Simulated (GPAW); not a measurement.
SnSb in GPAW: convergence with plane-wave cutoff (eV)

The system is SnSb.

```
CELL_PARAMETERS angstrom
0.00000 3.06500 3.06500
3.06500 0.00000 3.06500
3.06500 3.06500 0.00000
ATOMIC_POSITIONS crystal
Sb 0.50000 0.50000 0.50000
Sn 0.00000 0.00000 0.00000
```

Measurements of this composition are mostly on another form, of space group No. 166.

* Program: GPAW 26.7.0
* Task: convergence study
* Functional: PBEsol
* Potentials or basis: PAW data sets generated in the run's folder for this functional
* Cutoff: 200 eV
* Basis: pw
* k mesh: 8 × 8 × 8
* Occupations: fermi-dirac, width 0.05 eV
* Spin: no spin polarisation

These are the settings of the first run; the series varies plane-wave cutoff (eV), with any setting tied to it.

Hardware: 1 thread of Arm Neoverse V1 (shared host).

| plane-wave cutoff (eV) | energy less the tightest run, at zero smearing (meV/atom) | pressure (GPa) | SCF cycles | CPU time (s) | peak memory (GiB) |
| --- | --- | --- | --- | --- | --- |
| 200 | 1027.74 | -9.90 | 9 | 11 | 0.13 |
| 250 | 857.13 | -4.15 | 9 | 12 | 0.13 |
| 300 | 603.86 | -8.40 | 9 | 17 | 0.14 |
| 350 | 313.71 | -7.78 | 9 | 16 | 0.14 |
| 400 | 126.62 | -5.22 | 9 | 17 | 0.15 |
| 500 | 11.25 | -2.05 | 9 | 28 | 0.16 |
| 600 | 0.61 | -1.48 | 9 | 28 | 0.18 |
| 800 | 0.21 | -1.47 | 9 | 50 | 0.21 |
| 1000 | 0.00 | -1.46 | 9 | 48 | 0.25 |

Against the tightest run, the energy stays within 1 meV/atom from 600 on; the pressure stays within 0.1 GPa from 600 on. The tightest run that finished is the yardstick and may itself not be fully converged.

Spin-orbit coupling is left out, which matters for the levels of Sb.
